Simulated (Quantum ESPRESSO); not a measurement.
# NiO (Fm-3m) in Quantum ESPRESSO: a series of runs

One crystal, NiO, is run at these levels: PBE, LDA, PBEsol, PBE+D3(BJ), SCAN+D2; tasks: band structure, single point, equation of state.

Everything below comes from runs of Quantum ESPRESSO 7.5. Logs are shortened: lines on timing, memory, paths and dates and some standing lists are left out, and cuts for length are marked.

## 1. The structure

It takes space group Fm-3m (No. 225, cubic). The conventional cell has a = 4.172 Å, b = 4.172 Å, c = 4.172 Å, α = 90.00°, β = 90.00°, γ = 90.00°. Ni (site symmetry m-3m) is surrounded by 6 O at 2.09 Å. O (site symmetry m-3m) is surrounded by 6 Ni at 2.09 Å.

## 2. Band structure, PBE, collinear spin, ferromagnetic start

Contents of pw.in:

```
&CONTROL
  calculation = 'scf'
  prefix = 'pwscf'
  outdir = './tmp'
  pseudo_dir = './pseudo'
  tprnfor = .true.
  tstress = .true.
  disk_io = 'low'
/
&SYSTEM
  ibrav = 0
  nat = 2
  ntyp = 2
  ecutwfc = 98
  nbnd = 22
  occupations = 'smearing'
  smearing = 'fd'
  degauss = 0.00367493
  nspin = 2
  starting_magnetization(1) = 0.0556
  starting_magnetization(2) = 0
/
&ELECTRONS
  conv_thr = 4d-10
  electron_maxstep = 120
  mixing_beta = 0.3
/
ATOMIC_SPECIES
Ni    58.6934 Ni.upf
O     15.9990 O.upf
CELL_PARAMETERS angstrom
   0.0000000000    2.0859016414    2.0859016414
   2.0859016414    0.0000000000    2.0859016414
   2.0859016414    2.0859016414    0.0000000000
ATOMIC_POSITIONS crystal
Ni     0.0000000000    0.0000000000    0.0000000000
O      0.5000000000    0.5000000000    0.5000000000
K_POINTS automatic
11 11 11 0 0 0
```

Contents of bands.in:

```
&CONTROL
  calculation = 'bands'
  prefix = 'pwscf'
  outdir = './tmp'
  pseudo_dir = './pseudo'
  disk_io = 'low'
  verbosity = 'high'
/
&SYSTEM
  ibrav = 0
  nat = 2
  ntyp = 2
  ecutwfc = 98
  nbnd = 22
  occupations = 'smearing'
  smearing = 'fd'
  degauss = 0.00367493
  nspin = 2
  starting_magnetization(1) = 0.0556
  starting_magnetization(2) = 0
/
&ELECTRONS
  conv_thr = 1d-08
  electron_maxstep = 120
  mixing_beta = 0.3
  diago_full_acc = .true.
/
ATOMIC_SPECIES
Ni    58.6934 Ni.upf
O     15.9990 O.upf
CELL_PARAMETERS angstrom
   0.0000000000    2.0859016414    2.0859016414
   2.0859016414    0.0000000000    2.0859016414
   2.0859016414    2.0859016414    0.0000000000
ATOMIC_POSITIONS crystal
Ni     0.0000000000    0.0000000000    0.0000000000
O      0.5000000000    0.5000000000    0.5000000000
K_POINTS crystal
60
 0.0000000000  0.0000000000  0.0000000000 1
 0.0625000000  0.0000000000  0.0625000000 1
 0.1250000000  0.0000000000  0.1250000000 1
 0.1875000000  0.0000000000  0.1875000000 1
 0.2500000000  0.0000000000  0.2500000000 1
 0.3125000000  0.0000000000  0.3125000000 1
 0.3750000000  0.0000000000  0.3750000000 1
 0.4375000000  0.0000000000  0.4375000000 1
 0.5000000000  0.0000000000  0.5000000000 1
 0.5000000000  0.0625000000  0.5625000000 1
 0.5000000000  0.1250000000  0.6250000000 1
 0.5000000000  0.1875000000  0.6875000000 1
 0.5000000000  0.2500000000  0.7500000000 1
 0.4375000000  0.3125000000  0.7500000000 1
 0.3750000000  0.3750000000  0.7500000000 1
 0.3375000000  0.3375000000  0.6750000000 1
 0.3000000000  0.3000000000  0.6000000000 1
 0.2625000000  0.2625000000  0.5250000000 1
 0.2250000000  0.2250000000  0.4500000000 1
 0.1875000000  0.1875000000  0.3750000000 1
 0.1500000000  0.1500000000  0.3000000000 1
 0.1125000000  0.1125000000  0.2250000000 1
 0.0750000000  0.0750000000  0.1500000000 1
 0.0375000000  0.0375000000  0.0750000000 1
 0.0000000000  0.0000000000  0.0000000000 1
 0.0625000000  0.0625000000  0.0625000000 1
 0.1250000000  0.1250000000  0.1250000000 1
 0.1875000000  0.1875000000  0.1875000000 1
 0.2500000000  0.2500000000  0.2500000000 1
 0.3125000000  0.3125000000  0.3125000000 1
 0.3750000000  0.3750000000  0.3750000000 1
 0.4375000000  0.4375000000  0.4375000000 1
 0.5000000000  0.5000000000  0.5000000000 1
 0.5250000000  0.4500000000  0.5250000000 1
 0.5500000000  0.4000000000  0.5500000000 1
 0.5750000000  0.3500000000  0.5750000000 1
 0.6000000000  0.3000000000  0.6000000000 1
 0.6250000000  0.2500000000  0.6250000000 1
 0.5833333333  0.2500000000  0.6666666667 1
 0.5416666667  0.2500000000  0.7083333333 1
 0.5000000000  0.2500000000  0.7500000000 1
 0.5000000000  0.2857142857  0.7142857143 1
 0.5000000000  0.3214285714  0.6785714286 1
 0.5000000000  0.3571428571  0.6428571429 1
 0.5000000000  0.3928571429  0.6071428571 1
 0.5000000000  0.4285714286  0.5714285714 1
 0.5000000000  0.4642857143  0.5357142857 1
 0.5000000000  0.5000000000  0.5000000000 1
 0.4821428571  0.4821428571  0.5357142857 1
 0.4642857143  0.4642857143  0.5714285714 1
 0.4464285714  0.4464285714  0.6071428571 1
 0.4285714286  0.4285714286  0.6428571429 1
 0.4107142857  0.4107142857  0.6785714286 1
 0.3928571429  0.3928571429  0.7142857143 1
 0.3750000000  0.3750000000  0.7500000000 1
 0.6250000000  0.2500000000  0.6250000000 1
 0.5937500000  0.1875000000  0.5937500000 1
 0.5625000000  0.1250000000  0.5625000000 1
 0.5312500000  0.0625000000  0.5312500000 1
 0.5000000000  0.0000000000  0.5000000000 1
```

Potentials or basis: PseudoDojo 0.4.1 SR PBE standard.

Run with:

```bash
$ OMP_NUM_THREADS=1 pw.x -in pw.in > pw.out
$ OMP_NUM_THREADS=1 pw.x -in bands.in > bands.out
```

pw.out:

```text
This program is part of the open-source Quantum ESPRESSO suite
     for quantum simulation of materials; please cite
         "P. Giannozzi et al., J. Phys.:Condens. Matter 21 395502 (2009);
         "P. Giannozzi et al., J. Phys.:Condens. Matter 29 465901 (2017);
         "P. Giannozzi et al., J. Chem. Phys. 152 154105 (2020);
     in publications or presentations arising from this work. More details at

     Message from routine setup:
     using ibrav=0 with symmetry is DISCOURAGED, use correct ibrav instead

     G-vector sticks info
     --------------------
     sticks:   dense  smooth     PW     G-vecs:    dense   smooth      PW
     Sum         847     847    253                16145    16145    2733

     Using Slab Decomposition

     bravais-lattice index     =            0
     lattice parameter (alat)  =       5.5745  a.u.
     unit-cell volume          =     122.4921 (a.u.)^3
     number of atoms/cell      =            2
     number of atomic types    =            2
     number of electrons       =        24.00
     number of Kohn-Sham states=           22
     kinetic-energy cutoff     =      98.0000  Ry
     charge density cutoff     =     392.0000  Ry
     scf convergence threshold =      4.0E-10
     mixing beta               =       0.3000
     number of iterations used =            8  plain     mixing
     Exchange-correlation= PBE
                           (   1   4   3   4   0   0   0)

     celldm(1)=   5.574523  celldm(2)=   0.000000  celldm(3)=   0.000000
     celldm(4)=   0.000000  celldm(5)=   0.000000  celldm(6)=   0.000000

     crystal axes: (cart. coord. in units of alat)
               a(1) = (   0.000000   0.707107   0.707107 )
               a(2) = (   0.707107   0.000000   0.707107 )
               a(3) = (   0.707107   0.707107   0.000000 )

     reciprocal axes: (cart. coord. in units 2 pi/alat)
               b(1) = ( -0.707107  0.707107  0.707107 )
               b(2) = (  0.707107 -0.707107  0.707107 )
               b(3) = (  0.707107  0.707107 -0.707107 )

     PseudoPot. # 1 for Ni read from file:
     Ni.upf
     Pseudo is Norm-conserving + core correction, Zval = 18.0
     Generated using ONCVPSP code by D. R. Hamann
     Using radial grid of 1372 points,  6 beta functions with:
                l(1) =   0
                l(2) =   0
                l(3) =   1
                l(4) =   1
                l(5) =   2
                l(6) =   2

     PseudoPot. # 2 for O  read from file:
     O.upf
     Pseudo is Norm-conserving + core correction, Zval =  6.0
     Generated using ONCVPSP code by D. R. Hamann
     Using radial grid of  936 points,  5 beta functions with:
                l(1) =   0
                l(2) =   0
                l(3) =   1
                l(4) =   1
                l(5) =   2

     atomic species   valence    mass     pseudopotential
     Ni               18.00    58.69340     Ni( 1.00)
     O                 6.00    15.99900     O ( 1.00)

     Starting magnetic structure
     atomic species   magnetization
     Ni              0.056
     O               0.000

     48 Sym. Ops., with inversion, found

   Cartesian axes

     site n.     atom                  positions (alat units)
         1        Ni     tau(   1) = (   0.0000000   0.0000000   0.0000000  )
         2        O      tau(   2) = (   0.7071068   0.7071068   0.7071068  )

     number of k points=    56  Fermi-Dirac smearing, width (Ry)=  0.0037
                       cart. coord. in units 2pi/alat
        k(    1) = (   0.0000000   0.0000000   0.0000000), wk =   0.0007513
        k(    2) = (   0.0642824   0.0642824  -0.0642824), wk =   0.0060105
        k(    3) = (   0.1285649   0.1285649  -0.1285649), wk =   0.0060105
        k(    4) = (   0.1928473   0.1928473  -0.1928473), wk =   0.0060105
        k(    5) = (   0.2571297   0.2571297  -0.2571297), wk =   0.0060105
        k(    6) = (   0.3214122   0.3214122  -0.3214122), wk =   0.0060105
[... 48 lines left out ...]
        k(   55) = (  -0.0642824  -0.4499770   0.7071068), wk =   0.0180316
        k(   56) = (   0.0000000  -0.3856946   0.6428243), wk =   0.0180316

     Dense  grid:    16145 G-vectors     FFT dimensions: (  36,  36,  36)

     Generating pointlists ...
     new r_m :   0.2917 (alat units)  1.6260 (a.u.) for type    1
     new r_m :   0.2917 (alat units)  1.6260 (a.u.) for type    2

     Initial potential from superposition of free atoms

     starting charge      23.9998, renormalised to      24.0000
     Starting wfcs are   14 randomized atomic wfcs +    8 random wfcs

     Self-consistent Calculation

     iteration #  1     ecut=    98.00 Ry     beta= 0.30
     Davidson diagonalization with overlap
     ethr =  1.00E-02,  avg # of iterations =  5.6

     Threshold (ethr) on eigenvalues was too large:
     Diagonalizing with lowered threshold

     Davidson diagonalization with overlap
     ethr =  6.09E-04,  avg # of iterations =  1.6

     total energy              =    -368.54986783 Ry
     estimated scf accuracy    <       0.14591634 Ry

     total magnetization       =     0.83 Bohr mag/cell
     absolute magnetization    =     0.83 Bohr mag/cell

     iteration #  2     ecut=    98.00 Ry     beta= 0.30
     Davidson diagonalization with overlap
     ethr =  6.08E-04,  avg # of iterations =  1.3

     total energy              =    -368.55839340 Ry
     estimated scf accuracy    <       0.03495662 Ry

     total magnetization       =     0.71 Bohr mag/cell
     absolute magnetization    =     0.71 Bohr mag/cell

     iteration #  3     ecut=    98.00 Ry     beta= 0.30
     Davidson diagonalization with overlap
     ethr =  1.46E-04,  avg # of iterations =  1.9

     total energy              =    -368.56177287 Ry
     estimated scf accuracy    <       0.01658085 Ry

     total magnetization       =     0.85 Bohr mag/cell
     absolute magnetization    =     0.85 Bohr mag/cell

     iteration #  4     ecut=    98.00 Ry     beta= 0.30
     Davidson diagonalization with overlap
     ethr =  6.91E-05,  avg # of iterations =  1.3

     total energy              =    -368.56367434 Ry
     estimated scf accuracy    <       0.00366195 Ry

     total magnetization       =     0.88 Bohr mag/cell
     absolute magnetization    =     0.88 Bohr mag/cell

     iteration #  5     ecut=    98.00 Ry     beta= 0.30
     Davidson diagonalization with overlap
     ethr =  1.53E-05,  avg # of iterations =  1.3

     total energy              =    -368.56196624 Ry
     estimated scf accuracy    <       0.00137887 Ry

     total magnetization       =     1.04 Bohr mag/cell
     absolute magnetization    =     1.04 Bohr mag/cell

     iteration #  6     ecut=    98.00 Ry     beta= 0.30
     Davidson diagonalization with overlap
     ethr =  5.75E-06,  avg # of iterations =  1.4

     total energy              =    -368.55800536 Ry
     estimated scf accuracy    <       0.00069068 Ry

     total magnetization       =     0.82 Bohr mag/cell
     absolute magnetization    =     0.82 Bohr mag/cell

     iteration #  7     ecut=    98.00 Ry     beta= 0.30
     Davidson diagonalization with overlap
     ethr =  2.88E-06,  avg # of iterations =  2.1

     total energy              =    -368.55877547 Ry
     estimated scf accuracy    <       0.00034903 Ry

     total magnetization       =     0.42 Bohr mag/cell
     absolute magnetization    =     0.42 Bohr mag/cell

     iteration #  8     ecut=    98.00 Ry     beta= 0.30
     Davidson diagonalization with overlap
     ethr =  1.45E-06,  avg # of iterations =  2.1
[... 124 lines left out ...]
     total magnetization       =     0.00 Bohr mag/cell
     absolute magnetization    =     0.00 Bohr mag/cell

     iteration # 21     ecut=    98.00 Ry     beta= 0.30
     Davidson diagonalization with overlap
     ethr =  5.06E-09,  avg # of iterations =  2.0

     total energy              =    -368.56055376 Ry
     estimated scf accuracy    <       0.00000392 Ry

     total magnetization       =     0.02 Bohr mag/cell
     absolute magnetization    =     0.02 Bohr mag/cell

     iteration # 22     ecut=    98.00 Ry     beta= 0.30
     Davidson diagonalization with overlap
     ethr =  5.06E-09,  avg # of iterations =  2.0

     total energy              =    -368.56055804 Ry
     estimated scf accuracy    <       0.00000063 Ry

     total magnetization       =     0.01 Bohr mag/cell
     absolute magnetization    =     0.01 Bohr mag/cell

     iteration # 23     ecut=    98.00 Ry     beta= 0.30
     Davidson diagonalization with overlap
     ethr =  2.62E-09,  avg # of iterations =  1.4

     total energy              =    -368.56055890 Ry
     estimated scf accuracy    <          1.0E-08 Ry

     total magnetization       =    -0.00 Bohr mag/cell
     absolute magnetization    =     0.00 Bohr mag/cell

     iteration # 24     ecut=    98.00 Ry     beta= 0.30
     Davidson diagonalization with overlap
     ethr =  4.15E-11,  avg # of iterations =  2.0

     total energy              =    -368.56055900 Ry
     estimated scf accuracy    <       0.00000001 Ry

     total magnetization       =     0.00 Bohr mag/cell
     absolute magnetization    =     0.00 Bohr mag/cell

     iteration # 25     ecut=    98.00 Ry     beta= 0.30
     Davidson diagonalization with overlap
     ethr =  4.15E-11,  avg # of iterations =  1.9

     Magnetic moment per site  (integrated on atomic sphere of radius R)
     atom   1 (R=0.292)  charge= 15.7291  magn=  0.0002
     atom   2 (R=0.292)  charge=  5.6263  magn=  0.0000

     End of self-consistent calculation

     Number of k-points >= 100: set verbosity='high' to print the bands.

     the Fermi energy is    14.6641 ev

!    total energy              =    -368.56055903 Ry
     estimated scf accuracy    <          3.1E-10 Ry
     smearing contrib. (-TS)   =      -0.00134678 Ry
     internal energy E=F+TS    =    -368.55921226 Ry

     The total energy is F=E-TS. E is the sum of the following terms:
     one-electron contribution =    -186.85881318 Ry
     hartree contribution      =     108.70194896 Ry
     xc contribution           =     -51.17904053 Ry
     ewald contribution        =    -239.22330751 Ry

     total magnetization       =     0.00 Bohr mag/cell
     absolute magnetization    =     0.00 Bohr mag/cell

     convergence has been achieved in  25 iterations

     Forces acting on atoms (cartesian axes, Ry/au):

     atom    1 type  1   force =     0.00000000    0.00000000    0.00000000
     atom    2 type  2   force =     0.00000000    0.00000000    0.00000000

     Total force =     0.000000     Total SCF correction =     0.000000

     Computing stress (Cartesian axis) and pressure

          total   stress  (Ry/bohr**3)                   (kbar)     P=      -22.49
  -0.00015286  -0.00000000  -0.00000000          -22.49       -0.00       -0.00
  -0.00000000  -0.00015286  -0.00000000           -0.00      -22.49       -0.00
  -0.00000000  -0.00000000  -0.00015286           -0.00       -0.00      -22.49

=------------------------------------------------------------------------------=
   JOB DONE.
=------------------------------------------------------------------------------=
```

It took 3.9 min on 1 thread of Arm Neoverse V1, shared host; peak memory 0.12 GiB.

What came out:

| Property | Result |
| --- | --- |
| Free energy | -5014.5219 eV |
| Pressure | -2.2 GPa |
| Band gap on the k mesh | none (metal or under the smearing width) |
| Net moment | 0.00 μB per cell |
| Absolute moment | 0.00 μB per cell |
| Valence electrons inside the program's atomic spheres | Ni 15.73; O 5.63 |

Levels at the corners of the path, in eV from the Fermi level:
Spin up:
```tsv
point	band 10	band 11	band 12	band 13	band 14	band 15
Γ	-1.79	-1.79	-1.55	-1.55	1.70	17.89
X	-1.16	-0.69	-0.69	-0.63	6.50	10.58
W	-1.11	-0.76	-0.69	0.06	8.78	10.78
K	-0.83	-0.65	-0.46	0.05	8.10	10.49
Γ	-1.79	-1.79	-1.55	-1.55	1.70	17.89
L	-0.96	-0.60	1.28	1.28	5.72	10.11
U	-0.83	-0.65	-0.46	0.05	8.10	10.49
W	-1.11	-0.76	-0.69	0.06	8.78	10.78
L	-0.96	-0.60	1.28	1.28	5.72	10.11
K	-0.83	-0.65	-0.46	0.05	8.10	10.49
U	-0.83	-0.65	-0.46	0.05	8.10	10.49
X	-1.16	-0.69	-0.69	-0.63	6.50	10.58
```
Spin down:
```tsv
point	band 8	band 9	band 10	band 11	band 12	band 13	band 14	band 15	band 16	band 17
Γ	-3.13	-1.79	-1.79	-1.79	-1.55	-1.55	1.70	17.89	19.11	19.11
X	-4.40	-2.77	-1.16	-0.69	-0.69	-0.63	6.50	10.58	12.52	16.79
W	-5.73	-1.11	-1.11	-0.76	-0.69	0.06	8.78	10.78	10.78	13.69
K	-5.02	-1.70	-0.83	-0.65	-0.46	0.05	8.10	10.49	10.57	16.04
Γ	-3.13	-1.79	-1.79	-1.79	-1.55	-1.55	1.70	17.89	19.11	19.11
L	-5.43	-0.96	-0.96	-0.60	1.28	1.28	5.72	10.11	14.27	14.27
U	-5.02	-1.70	-0.83	-0.65	-0.46	0.05	8.10	10.49	10.57	16.04
W	-5.73	-1.11	-1.11	-0.76	-0.69	0.06	8.78	10.78	10.78	13.69
L	-5.43	-0.96	-0.96	-0.60	1.28	1.28	5.72	10.11	14.27	14.27
K	-5.02	-1.70	-0.83	-0.65	-0.46	0.05	8.10	10.49	10.57	16.04
U	-5.02	-1.70	-0.83	-0.65	-0.46	0.05	8.10	10.49	10.57	16.04
X	-4.40	-2.77	-1.16	-0.69	-0.69	-0.63	6.50	10.58	12.52	16.79
```

Caveat: semilocal functionals often make such compounds metallic where correlation or magnetic order opens a gap, which also shifts bond lengths.

(Continued in part 2 of 3.)
